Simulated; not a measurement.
H4BrN and a variant

Base: a structure deposited in the COD, its atoms then relaxed with PBE in this cell.

```
H Br N
1.0
     5.82600    0.00000    0.00000
     0.00000    5.82600    0.00000
     0.00000    0.00000    4.13600
H Br N
8 2 2
Direct
  0.00000 0.14719 0.14395
  0.35281 0.50000 0.14395
  0.00000 0.85281 0.14395
  0.64719 0.50000 0.14395
  0.50000 0.35281 0.85605
  0.85281 0.00000 0.85605
  0.50000 0.64719 0.85605
  0.14719 0.00000 0.85605
  0.00000 0.50000 0.42508
  0.50000 0.00000 0.57492
  0.00000 0.00000 0.00000
  0.50000 0.50000 0.00000
```

Sites (sets of like atoms) are named by element and the number of their first atom in this list.

The numbers come from a DFT calculation (PBE, plane waves and PAW (field gradients read without the response of the frozen cores, which leaves them typically 4 to 6 % off), scalar-relativistic, 420 eV cutoff, Γ-centred 5×5×7 k-points, Fermi–Dirac smearing 0.02 eV).

Problem. Variant: x and y stretched by 1 %, ions at fixed fractional positions. What happens to the gradients (10²¹ V/m²)?

Solution. 

```json
{"site": "H", "atoms": "1, 2, 3, 4, 5, …", "V_zz base": "2.67", "η base": "0.00", "V_zz variant": "2.54", "η variant": "0.00"}
{"site": "Br", "atoms": "9, 10", "V_zz base": "-3.67", "η base": "0.00", "V_zz variant": "-4.00", "η variant": "0.00"}
{"site": "N", "atoms": "11, 12", "V_zz base": "-0.067", "η base": "0.00", "V_zz variant": "-0.15", "η variant": "0.00"}
```

The largest change of V_zz is on Br, from -3.67 to -4.00. In per cent, |V_zz| changes by -5 on H, +9 on Br (all sites that start above 0.5).

The lattice is static: at room temperature ammonium may turn and average the couplings of its hydrogen.
For the variant: The atoms aren't relaxed in the changed cell (largest force 0.3 eV/Å).

Run times: of two timed runs behind this (inputs of 12 atoms), the shorter took 4.5 s of wall time and the longer 14 s, on one thread of Intel Xeon Platinum 8488C (Sapphire Rapids). Launch command: `dft run input.yaml --threads 1 --pin off --max-ram 3072MiB --backend cpu --events-out ev --progress --plain --runs-dir out`. The hosts were shared, so the times are rough. The program was a development build.
